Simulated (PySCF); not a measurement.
**AlAs under changes of volume**

One of the cells (22.675 Å³/atom); the others are scaled copies at fixed shape and fractional positions:

```
As Al
1.0
     0.00000    2.83040    2.83040
     2.83040    0.00000    2.83040
     2.83040    2.83040    0.00000
As Al
1 1
Direct
  0.75000 0.75000 0.75000
  0.00000 0.00000 0.00000
```

* Program: PySCF 2.14.0
* Functional: PBEsol
* Potentials or basis: DZVP-MOLOPT-SR/GTH-PBE (potentials made for PBE)
* k mesh: 8 × 8 × 8
* Occupations: fermi-dirac, width 0.05 eV
* Spin: no spin polarisation

| volume (Å³/atom) | energy over the lowest point (meV/atom) | gap on the mesh (eV) |
| --- | --- | --- |
| 21.314 | 52.36 | 1.32 |
| 21.768 | ? | ? |
| 22.221 | 16.90 | 1.41 |
| 22.675 | 6.90 | 1.45 |
| 23.128 | 1.41 | 1.49 |
| 23.582 | 0.00 | 1.53 |
| 24.035 | 2.27 | 1.56 |

Task: What does the run at 21.768 Å³/atom give?

Result: Energy over the lowest point 31.87 meV/atom; gap on the mesh 1.36 eV.

Worked out: A Birch-Murnaghan fit of order 3 (a polynomial in V^(-2/3)) to the other rows has its minimum at 23.52 Å³/atom with B0 = V·E''(V) = 68 GPa and B' = 4.1. It gives 31.86 meV/atom at 21.768 Å³/atom, against the run's 31.87. A straight line through the other rows of the gap, of slope 2.01 eV per unit of ln V, gives 1.37 eV, against the run's 1.36.

Energies are extrapolated to zero smearing.

Caveats: the potentials were made for another functional, which shifts forces and pressure; the basis of atomic orbitals isn't converged, which shifts pressures, moduli and gaps.

A mesh can miss the band edges. Spin-orbit coupling on As is left out.

Cost: 7 timed runs behind this (inputs of 2 atoms) took 2.1 to 2.7 min of wall time each (median 2.5 min), on 2 threads of Intel Xeon at 2.5 GHz (Skylake/Cascade Lake). The hosts were shared with other jobs.
